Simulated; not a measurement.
## E(q) of MnPd (P4/mmm)

```
Mn Pd
1.0
     2.87700    0.00000    0.00000
     0.00000    2.87700    0.00000
     0.00000    0.00000    3.58500
Mn Pd
1 1
Cartesian
  0.0000 0.0000 0.0000
  1.4385 1.4385 1.7925
```

The geometry is a structure as deposited in COD, held fixed and not relaxed.

Common settings: PBEsol, 12×12×7 k mesh, Fermi–Dirac smearing of 0.1 eV. PAW means the program on its default frozen-core files; LAPW is all-electron LAPW. Site moments are integrated in spheres about the atoms, whose radii differ between the methods. Start moments of the first PAW run (μB): Mn1 3.9, Pd2 0.4.

Flat spirals without spin–orbit coupling: moments start in the xy plane and turn about z by q·R from cell to cell, and their directions inside a cell are free. q runs from Γ to M = (0.500, 0.500, 0.000) in reciprocal cell vectors. Energies count from each method's run at q = 0. Each q is a vector of the k mesh, and the mesh is shifted by q/2 where needed, so that both spin components are sampled on the same points as at q = 0. In the program a GGA is taken by the program's default for non-collinear spins.

Where along the line is the energy lowest?

The lowest point lies at 1.000 of the way, 272.6 meV/cell under q = 0, so the antiferromagnetic state at the zone boundary wins along this line.
```csv
fraction of Γ–M,|q| (1/Å),ΔF PAW (meV/cell),ΔF LAPW (meV/cell),"largest moment, PAW (μB)"
0.000,0.000,0.0,0.0,3.86
0.167,0.257,-13.2,-13.1,3.87
0.333,0.515,-61.2,–,3.86
0.500,0.772,-126.4,–,3.84
0.667,1.030,-182.2,–,3.82
0.833,1.287,-242.4,–,3.81
1.000,1.544,-272.6,-272.1,3.81
```

The line ends at half a reciprocal vector. Fit ΔF(f) = A₁(1 − cos πf) + A₂(1 − cos 2πf) to the PAW points, leaving out f = 0.667. What does it give?

A₁ = -134.1 and A₂ = +4.5 meV/cell, with a worst miss of 5.5 meV. At f = 0.667 the fit gives -194.6 meV against the computed -182.2. In a Heisenberg model A₁ and A₂ sum the couplings to the first and second lattice planes normal to q.

The PAW files were made with PBE; the program remakes their cores once for the run's functional and then keeps them frozen. The runs typed with the search for lower states off end where their start leads. The magnetic state is the one that this cell and start allow. It needn't be the compound's measured order, which may need a larger cell or be absent.

Run times: 10 timed runs behind this (inputs of 2 atoms) took 14 s to 3 min of wall time each (median 28 s), on 2 threads of Intel Xeon 6975P-C (Granite Rapids). Launch command: `dft run input.yaml --threads 2 --pin off --max-ram 5120MiB --backend cpu --events-out ev --progress --plain --runs-dir out`. The hosts were shared, so the times are rough. The program was a development build.
